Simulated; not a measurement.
Ge: strain energy, fitted

Ge, Fd-3m, a = 5.675 Å. The program: PBEsol, PAW, 420 eV, Γ-centred 14×14×10 mesh on 4 atoms, Gaussian smearing 0.10 eV; no spin polarisation. Series: uniaxial strain along c, with a, b and atoms relaxed; x is the strain in per cent. The axes a, b, c are those of the computed cell (4.013, 4.013, 5.675 Å), along [1 1 0], [-1 1 0], [0 0 1] of the cell named above. y is the free energy over the unstrained cell, V0 = 22.844 Å³/atom.

```
x (%) y (meV/atom)
 -6.0             ?
 -4.0         10.20
 -2.0          2.60
  0.0          0.00
  2.0          2.56
  4.0         10.31
  6.0         23.11
```

Q: Fit y = c2 x² + c3 x³ to the other rows, turn c2 into a modulus, and predict the missing energy.

A: Least squares on the rows shown. y = 0.64010 x² + 0.00038372 x³. In eV per unit strain² c2 is 6.401; this is Young's modulus along the axis (E = ½ Y V0 ε²): 2 × 6.401 × 160.2 / (22.844) = 90 GPa. At x = -6.0 the fit asked for gives 22.96 meV/atom. The run gave 22.38 meV/atom, so the fit is 0.58 meV/atom too high, 2.5 % of the span of the series, against an rms of 0.03 meV/atom on the fitted rows. The row lies outside the fitted range. With a term in x⁴ added, a fit to the same known rows predicts 22.75 meV/atom, which recovers part of the miss; the known rows don't hold the rest.

Wall times with 4 atoms in the input, where recorded: PBEsol single point, 33 s on one thread of Arm Neoverse V2; PBEsol cell relaxation (6 runs), 97 s to 2.7 min each on one thread of Intel Xeon Platinum 8259CL (Skylake/Cascade Lake). This isn't a like-for-like benchmark. The hosts were shared with other jobs. The program was a development build.
